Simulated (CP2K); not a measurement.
Here is a CP2K 2026.2 calculation.

The input nbw_scf.inp:

```
&GLOBAL
  PROJECT nbw_scf
  RUN_TYPE ENERGY_FORCE
  PRINT_LEVEL LOW
&END GLOBAL
&FORCE_EVAL
  METHOD QS
  STRESS_TENSOR ANALYTICAL
  &DFT
    BASIS_SET_FILE_NAME BASIS_MOLOPT_UZH
    POTENTIAL_FILE_NAME POTENTIAL_UZH
    &MGRID
      CUTOFF 450
      REL_CUTOFF 60
      NGRIDS 5
    &END MGRID
    &QS
      METHOD GPW
      EPS_DEFAULT 1.0E-10
    &END QS
    &KPOINTS
      SCHEME MONKHORST-PACK 10 10 6
      GAMMA_CENTERED T
      SYMMETRY T
      SYMMETRY_BACKEND SPGLIB
    &END KPOINTS
    &SCF
      SCF_GUESS ATOMIC
      EPS_SCF 1.0E-6
      MAX_SCF 100
      ADDED_MOS 16
      CHOLESKY OFF
      EPS_EIGVAL 1.0E-7
      &DIAGONALIZATION ON
        ALGORITHM STANDARD
      &END DIAGONALIZATION
      &MIXING ON
        METHOD BROYDEN_MIXING
        ALPHA 0.4
        BETA 1.5
        NBUFFER 8
      &END MIXING
      &SMEAR ON
        METHOD FERMI_DIRAC
        ELECTRONIC_TEMPERATURE [K] 580.226
      &END SMEAR
    &END SCF
    &XC
      &XC_FUNCTIONAL
        &GGA_X_PBE
        &END GGA_X_PBE
        &GGA_C_PBE
        &END GGA_C_PBE
      &END XC_FUNCTIONAL
      &VDW_POTENTIAL
        POTENTIAL_TYPE PAIR_POTENTIAL
        &PAIR_POTENTIAL
          TYPE DFTD3(BJ)
          REFERENCE_FUNCTIONAL PBE
          PARAMETER_FILE_NAME dftd3.dat
          R_CUTOFF 20
        &END PAIR_POTENTIAL
      &END VDW_POTENTIAL
    &END XC
    &PRINT
      &KPOINTS ON
      &END KPOINTS
      &MULLIKEN ON
      &END MULLIKEN
      &MO ON
        ENERGIES T
        OCCUPATION_NUMBERS T
        &EACH
          QS_SCF 0
        &END EACH
        ADD_LAST NUMERIC
      &END MO
      &E_DENSITY_CUBE ON
        STRIDE 1
      &END E_DENSITY_CUBE
      &V_HARTREE_CUBE ON
        STRIDE 1
      &END V_HARTREE_CUBE
      &ELF_CUBE ON
        STRIDE 1
      &END ELF_CUBE
    &END PRINT
  &END DFT
  &SUBSYS
    &CELL
      A 2.7902430850 0.0000000000 0.0000000000
      B -0.9150821768 2.6359212969 0.0000000000
      C 0.0000000000 0.0000000000 4.5984946638
      PERIODIC XYZ
    &END CELL
    &COORD
      SCALED
      W   0.5000000000 0.5000000000 0.5000000000
      Nb  0.0000000000 0.0000000000 0.0000000000
    &END COORD
    &KIND W
      BASIS_SET TZVP-MOLOPT-PBE-GTH-q14
      POTENTIAL GTH-PBE-q14
    &END KIND
    &KIND Nb
      BASIS_SET TZVP-MOLOPT-PBE-GTH-q13
      POTENTIAL GTH-PBE-q13
    &END KIND
    &PRINT
      &ATOMIC_COORDINATES ON
      &END ATOMIC_COORDINATES
      &CELL ON
      &END CELL
    &END PRINT
  &END SUBSYS
  &PRINT
    &FORCES ON
    &END FORCES
    &STRESS_TENSOR ON
    &END STRESS_TENSOR
  &END PRINT
&END FORCE_EVAL
```

Potentials or basis: POTENTIAL_UZH W GTH-PBE-q14, Nb GTH-PBE-q13; TZVP-MOLOPT-PBE-GTH basis.

Run with:

```console
$ OMP_NUM_THREADS=1 cp2k.psmp -i nbw_scf.inp -o nbw_scf.out
```

Problem. Estimate the Mulliken charges.

Solution. W -0.27; Nb +0.27 e.

Problem. Predict the pressure.

Solution. -6.4 GPa.

Problem. What does it give for the band gap on the k mesh?

Solution. None (metal or under the smearing width).

Stress tensor (GPa, compression positive):
```
-6.51 -0.24  0.00
-0.24 -6.67  0.00
 0.00  0.00 -6.08
```

Caveat: the basis of atomic orbitals isn't converged, which shifts pressures, moduli and gaps; pairwise dispersion overbinds metals, which lowers pressure and volume. The run has no spin-orbit coupling, so splittings on W are missing.

Run time: the PBE+D3(BJ) single point behind this (2 atoms in its input) took 1.9 min on one thread of Arm Neoverse V2. The host was shared with other jobs.
